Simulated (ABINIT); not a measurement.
# CaGa2 (P6/mmm) in ABINIT: equation of state

Aim: energy against volume of CaGa2 in PBE, for its equilibrium volume and stiffness.

Everything below comes from runs of ABINIT 10.8.3 (patched build). Logs are shortened: lines on timing, memory, paths and dates and some standing lists are left out, and cuts for length are marked. The log counts tension as positive stress, the text compression.

### Step 1. The structure

Symmetry: P6/mmm, No. 191, hexagonal system. Conventional cell: a = 4.239 Å, b = 4.239 Å, c = 4.416 Å, α = 90.00°, β = 90.00°, γ = 120.00°. Ga (site symmetry -6m2) is surrounded by 3 Ga at 2.45 Å. Around Ca (site symmetry 6/mmm) lie 12 Ga at 3.30 Å.

The cell comes from a database or a generator and needn't be the stable form of this composition.

### Step 2. Equation of state, PBE

Contents of run.abi:

```
# Datasets: one volume each
ndtset 7
getwfk -1
scalecart1 3*0.9795861087
scalecart2 3*0.9864848297
scalecart3 3*0.9932883884
scalecart4 3*1.0000000000
scalecart5 3*1.0066227096
scalecart6 3*1.0131594038
scalecart7 3*1.0196128224

# Pseudopotentials
pp_dirpath "./"
pseudos "Ga.GGA_PBE-JTH.xml, Ca.GGA_PBE-JTH.xml"

# Structure
acell 8.0102809134 8.0102809134 8.3458036344
rprim
     1.0000000000     0.0000000000     0.0000000000
    -0.5000000000     0.8660254038     0.0000000000
     0.0000000000     0.0000000000     1.0000000000
ntypat 2
znucl 31 20
natom 3
typat 1 1 2
xred
     0.6666666667     0.3333333333     0.5000000000
     0.3333333333     0.6666666667     0.5000000000
     0.0000000000     0.0000000000     0.0000000000

# Plane-wave basis
ecut 517.016339 eV
pawecutdg 38.0

# k points
kptopt 1
ngkpt 7 7 6
nshiftk 1
shiftk 0.0 0.0 0.0

# Exchange and correlation
ixc 11

# Bands and occupations
nband 22
occopt 3
tsmear 0.00183747

# SCF cycle
nstep 100
tolvrs 1.0e-9

# Output
iomode 3
prtwf 1
prtden 0
prteig 0
prtebands 0
enunit 2
```

Potentials or basis: JTH PAW PBE v2.0.

Started as:

```bash
$ abinit run.abi > log 2>&1
```

run.abo:

```text
.Version 10.8.3 of ABINIT
 DATASET    1 : space group P6/m m m (#191); Bravais hP (primitive hexag.)
================================================================================
 Values of the parameters that define the memory need for DATASET  1.
     intxc =       0    ionmov =       0      iscf =      17    lmnmax =      18
     lnmax =       6     mgfft =      36  mpssoang =       3    mqgrid =    3001
     natom =       3  nloc_mem =       2    nspden =       1   nspinor =       1
    nsppol =       1      nsym =      24    n1xccc =       1    ntypat =       2
    occopt =       3   xclevel =       2
       mpw =        1750          nfft =       36864          nkpt =          32
 PAW method is used; the additional fine FFT grid is defined by:
   mgfftf=        48    nfftf =     97200
================================================================================
================================================================================
[... 71 lines left out ...]
 DATASET    7 : space group P6/m m m (#191); Bravais hP (primitive hexag.)
================================================================================
 Values of the parameters that define the memory need for DATASET  7.
     intxc =       0    ionmov =       0      iscf =      17    lmnmax =      18
     lnmax =       6     mgfft =      36  mpssoang =       3    mqgrid =    3001
     natom =       3  nloc_mem =       2    nspden =       1   nspinor =       1
    nsppol =       1      nsym =      24    n1xccc =       1    ntypat =       2
    occopt =       3   xclevel =       2
       mpw =        1956          nfft =       46656          nkpt =          32
 PAW method is used; the additional fine FFT grid is defined by:
   mgfftf=        48    nfftf =    110592
================================================================================
================================================================================

--------------------------------------------------------------------------------
------------- Echo of variables that govern the present computation ------------
--------------------------------------------------------------------------------
 -outvars: echo values of preprocessed input variables --------
            acell      8.0102809134E+00  8.0102809134E+00  8.3458036344E+00 Bohr
              amu      6.97230000E+01  4.00780000E+01
             ecut      1.90000000E+01 Hartree
           enunit           2
           getwfk          -1
              ixc          11
           jdtset        1    2    3    4    5    6    7
         kptrlatt        7    0    0      0    7    0      0    0    6
          kptrlen1     4.90525998E+01
          kptrlen2     4.93980521E+01
          kptrlen3     4.97387391E+01
          kptrlen4     5.00748218E+01
          kptrlen5     5.04064528E+01
          kptrlen6     5.07337766E+01
          kptrlen7     5.10569304E+01
            natom           3
[... 145 lines left out ...]
         ecut(hartree)=     38.000   => boxcut(ratio)=   2.02072

--- Pseudopotential description ------------------------------------------------
- pspini: atom type   1  psp file is ./Ga.GGA_PBE-JTH.xml
 Pseudopotential format is: paw10
 basis_size (lnmax)=  6 (lmn_size= 18), orbitals=   0   0   1   1   2   2
 Spheres core radius: rc_sph= 2.10359248
 Shapefunction is BESSEL type: shapef(r,l)=aa(1,l)*jl(q(1,l)*r)+aa(2,l)*jl(q(2,l)*r)
 Radius for shape functions =  1.80829011
 Compensation charge density is not taken into account in XC energy/potential

- pspini: atom type   2  psp file is ./Ca.GGA_PBE-JTH.xml
 Pseudopotential format is: paw10
 basis_size (lnmax)=  6 (lmn_size= 18), orbitals=   0   0   1   1   2   2
 Spheres core radius: rc_sph= 1.91415326
 Shapefunction is SIN type: shapef(r)=[sin(pi*r/rshp)/(pi*r/rshp)]**2
 Radius for shape functions =  1.70813664
 Compensation charge density is not taken into account in XC energy/potential

   2.28459023E+03                                ecore*ucvol(ha*bohr**3)
--------------------------------------------------------------------------------

================================================================================

--- !BeginCycle
iteration_state: {dtset: 1, }
solver: {iscf: 17, nstep: 100, nline: 4, wfoptalg: 10, }
tolerances: {tolvrs: 1.00E-09, }
...
[... 1360 lines left out ...]
-Cartesian components of stress tensor (GPa)         [Pressure= -1.5798E+00 GPa]
- sigma(1 1)=  1.63274171E+00  sigma(3 2)=  0.00000000E+00
- sigma(2 2)=  1.63274170E+00  sigma(3 1)=  0.00000000E+00
- sigma(3 3)=  1.47392502E+00  sigma(2 1)=  0.00000000E+00

== END DATASET(S) ==============================================================
================================================================================

 -outvars: echo values of variables after computation  --------
            acell      8.0102809134E+00  8.0102809134E+00  8.3458036344E+00 Bohr
           etotal1    -1.9524906082E+02
           etotal2    -1.9525050646E+02
           etotal3    -1.9525152116E+02
           etotal4    -1.9525214356E+02
           etotal5    -1.9525241846E+02
           etotal6    -1.9525237714E+02
           etotal7    -1.9525205414E+02
            fcart1    -9.1507671249E-29  1.0566395726E-28 -0.0000000000E+00
                       1.8301534250E-28 -5.2831978628E-29 -0.0000000000E+00
                      -9.1507671249E-29 -5.2831978628E-29 -0.0000000000E+00
            fcart2    -1.3630160479E-28 -2.3608130465E-28 -0.0000000000E+00
                       1.3630160479E-28  2.3608130465E-28 -0.0000000000E+00
                      -0.0000000000E+00 -0.0000000000E+00 -0.0000000000E+00
            fcart3    -1.3536800285E-28  7.8154752884E-29 -0.0000000000E+00
                       1.3536800285E-28 -7.8154752884E-29 -0.0000000000E+00
                      -0.0000000000E+00 -0.0000000000E+00 -0.0000000000E+00
            fcart4     1.7927928719E-28 -5.1753472359E-29 -0.0000000000E+00
[... 52 lines left out ...]
           xangst3     2.1052042701E+00  1.2154402521E+00  2.1933839323E+00
                       8.1314245959E-17  2.4308805041E+00  2.1933839323E+00
                       0.0000000000E+00  0.0000000000E+00  0.0000000000E+00
           xangst4     2.1194290547E+00  1.2236529353E+00  2.2082045435E+00
                       7.7629286496E-17  2.4473058706E+00  2.2082045435E+00
                       0.0000000000E+00  0.0000000000E+00  0.0000000000E+00
           xangst5     2.1334654179E+00  1.2317568333E+00  2.2228288409E+00
                      -4.3408250991E-18  2.4635136667E+00  2.2228288409E+00
                       0.0000000000E+00  0.0000000000E+00  0.0000000000E+00
           xangst6     2.1473194775E+00  1.2397554784E+00  2.2372631988E+00
                      -7.9297474904E-18  2.4795109568E+00  2.2372631988E+00
                       0.0000000000E+00  0.0000000000E+00  0.0000000000E+00
           xangst7     2.1609970404E+00  1.2476522230E+00  2.2515136670E+00
                      -8.9806911145E-17  2.4953044460E+00  2.2515136670E+00
                       0.0000000000E+00  0.0000000000E+00  0.0000000000E+00
             xred      6.6666666667E-01  3.3333333333E-01  5.0000000000E-01
                       3.3333333333E-01  6.6666666667E-01  5.0000000000E-01
                       0.0000000000E+00  0.0000000000E+00  0.0000000000E+00
 Calculation completed.
```

It took 4.4 min on 1 thread of Arm Neoverse V1, shared host; peak memory 0.18 GiB.

Results:

* Equilibrium volume: 23.53 Å³/atom
* Bulk modulus at fixed shape and positions: 49 GPa
* Pressure derivative of the bulk modulus: 4.4

Energy against volume, from the lowest point:
```csv
volume (Å³/atom),energy (meV/atom)
21.533,30.46
21.991,17.34
22.449,8.14
22.907,2.49
23.366,0.00
23.824,0.37
24.282,3.30
```

Caveat: pressures at fixed basis lie under the slope of the energies; the cell was scaled at fixed shape and fractional positions, which overstates the stiffness of a crystal with free parameters, most of all of layers and chains.
